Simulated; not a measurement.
All numbers below come from DFT PBE, scalar-relativistic, plane waves, PAW. All cells share a 420 eV cutoff and Γ-centred k meshes spaced at most 0.3 Å⁻¹ (0.19 for metals, 2π included).

Temperature and zero-point effects are left out. Larger cells and other orderings weren't all tried, so the list isn't exhaustive. For metals, differences of a few meV/atom aren't resolved. Spin–orbit coupling is left out. No run is spin-polarised.

5 distinct structures were compared, and only named types are asked about.

(1) Which is lower for ScIr₂, the cubic Laves (C15) or the fluorite structure, and by how much?

## Answers

(1) The cubic Laves (C15) structure, by 873 meV/atom. It takes 16.9 Å³/atom against 18.5.

Timing: 8 of the runs behind this (PBE cell relaxation) took 12 s to 9.8 min of wall time each (median 52 s), on 1 to 4 threads of various Arm Neoverse and Intel Xeon processors (where recorded). Some shared hosts; development build.
